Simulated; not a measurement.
# TlF: energy and pressure over a range of volumes

An exercise on one series of results from a longer session: the logs are not shown, and one member is left open.

Method: DFT LDA, scalar-relativistic.

## The structure to begin with

The structure is tetragonal, space group P4/nmm (No. 129). The conventional cell has a = 3.783 Å, b = 3.783 Å, c = 6.123 Å, α = 90.00°, β = 90.00°, γ = 90.00°. Tl (site symmetry 4mm) is surrounded by 5 F at 2.43 to 2.76 Å. F (site symmetry 4mm) has 5 Tl at 2.43 to 2.76 Å in its first shell of neighbours.

Structure file:

```cif
data_structure
_symmetry_space_group_name_H-M 'P4/nmm:1'
_symmetry_Int_Tables_number 129
_cell_length_a 3.7828
_cell_length_b 3.7828
_cell_length_c 6.1231
_cell_angle_alpha 90.000
_cell_angle_beta 90.000
_cell_angle_gamma 90.000
_cell_volume 87.62
loop_
_atom_site_label
_atom_site_type_symbol
_atom_site_symmetry_multiplicity
_atom_site_Wyckoff_symbol
_atom_site_fract_x
_atom_site_fract_y
_atom_site_fract_z
_atom_site_occupancy
Tl1 Tl 2 c 0.50000 0.00000 0.25390 1
F1 F 2 c 0.50000 0.00000 0.85740 1
```

The file gives the conventional cell by its symmetry; the runs use the cell typed in the input.

The cell is a deposited one (Crystallography Open Database entry 1520825); the temperature and pressure of the measurement aren't taken into account, and nothing was relaxed.

Atoms are numbered in the order of the input: Tl1, Tl2, F3, F4.

Set-up of the first run:

The input, input.yaml:

```yaml
crystal:
  lattice:
    - [3.7056077196, 0.0, 0.0]
    - [0.0, 3.7056077196, 0.0]
    - [0.0, 0.0, 5.998123294]
  atoms:
    - { symbol: Tl, position: [0.5, 0.0, 0.2539] }
    - { symbol: Tl, position: [0.0, 0.5, 0.7461] }
    - { symbol: F, position: [0.5, 0.0, 0.8574] }
    - { symbol: F, position: [0.0, 0.5, 0.1426] }
kpoints:
  mp_grid: { grid: [7, 7, 5] }
  band_path:
    path:
      - [0.0, 0.0, 0.0]
      - [0.0, 0.5, 0.0]
      - [0.5, 0.5, 0.0]
      - [0.0, 0.0, 0.0]
      - [0.0, 0.0, 0.5]
      - [0.0, 0.5, 0.5]
      - [0.5, 0.5, 0.5]
      - [0.0, 0.0, 0.5]
      - [0.0, 0.5, 0.0]
    npoints: 5
scf:
  occupations: { method: fermi_dirac, width: 0.03 }
hamiltonian:
  xc: lda
  pseudopotentials: { kind: all_electron, lapw: { basis_error: 0.0005 } }
output:
  forces: true
  stress: true
  eigenvalues: true
```

On the command line:

```
$ dft run input.yaml --threads 1 --pin off --max-ram 4096MiB --backend cpu --events-out ev --progress --plain --runs-dir out
```

Among the steps run: Volume × 0.94, LAPW; Volume × 0.94, PAW; Volume × 0.94, crystal datasets; Volume × 0.98, LAPW; Volume × 0.98, PAW; Volume × 0.98, crystal datasets; Volume × 1.01, LAPW; Volume × 1.01, PAW; Volume × 1.01, crystal datasets; Volume × 1.04, LAPW; Volume × 1.04, PAW; Volume × 1.04, crystal datasets.

One table of the session follows, with a row left open; its other results are not shown here.

It belongs to the step «The equation of state». 

```
          method  volume (Å³/atom)  pressure (GPa)  gap on the k mesh (eV)  largest force (eV/Å)
            LAPW            20.591           -1.75                    2.75                 0.052
            LAPW            21.467           -3.31                    2.83                 0.217
            LAPW            21.905           -3.94                    2.87                 0.334
            LAPW            22.124           -4.23                    2.89                 0.389
            LAPW            22.781           -4.97                    2.94                 0.540
             PAW            20.591           -1.75                    2.76                 0.052
             PAW            21.467               ?                       ?                     ?
             PAW            21.905           -3.94                    2.88                 0.334
             PAW            22.124           -4.22                    2.90                 0.389
             PAW            22.781           -4.97                    2.95                 0.541
crystal datasets            20.591           -1.75                    2.75                 0.052
crystal datasets            21.467           -3.31                    2.83                 0.217
crystal datasets            21.905           -3.94                    2.87                 0.334
crystal datasets            22.124           -4.23                    2.89                 0.389
crystal datasets            22.781           -4.97                    2.94                 0.540
```

Estimate the missing values for PAW, 21.467.

As computed: pressure (GPa): -3.31; gap on the k mesh (eV): 2.84; largest force (eV/Å): 0.217.

Limits of these values: Warnings in the runs' records: gradients without spin orbit, crystal datasets made.

Cost: 15 timed runs behind this (inputs of 4 atoms) needed 5.4 s to 2.3 min of wall time each (median 13 s), on one thread of Arm Neoverse V1. The hosts were shared with other jobs. The program was a development build.
